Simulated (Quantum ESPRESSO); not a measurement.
**ScS in Quantum ESPRESSO: the effect of dispersion**

The system is ScS.

```
CELL_PARAMETERS angstrom
0.00000 2.58300 2.58300
2.58300 0.00000 2.58300
2.58300 2.58300 0.00000
ATOMIC_POSITIONS crystal
Sc 0.50000 0.50000 0.50000
S 0.00000 0.00000 0.00000
```

Alike in all runs:

* Program: Quantum ESPRESSO 7.5
* Task: relaxation of cell and atoms
* Functional: PBE
* Potentials or basis: PseudoDojo 0.4.1 SR PBE standard
* Cutoff: 1061 eV
* Density cutoff: 4245 eV
* k mesh: 9 × 9 × 9
* Occupations: fermi-dirac, width 0.05 eV
* Spin: no spin polarisation

Each run relaxes the cell or the atoms first.

```csv
dispersion,relaxed volume (Å³/atom)
none,17.74
D2,17.17
D3,17.45
D3(BJ),17.12
rVV10,17.33
D3M(BJ),?
```

Task: What does the run with dispersion D3M(BJ) give?

Result: Relaxed volume 15.85 Å³/atom.

Caveats: pairwise dispersion overbinds metals, which lowers pressure and volume (some runs); rVV10's parameter b was fitted to another functional (some runs).

Cost: 6 timed runs behind this (inputs of 2 atoms) took 64 to 99 s of wall time each (median 79 s), on one thread of Arm Neoverse V2. Among them: PBE+D2 cell relaxation, 64 s; PBE cell relaxation, 82 s. This isn't a like-for-like benchmark. The hosts were shared, so the times are rough.
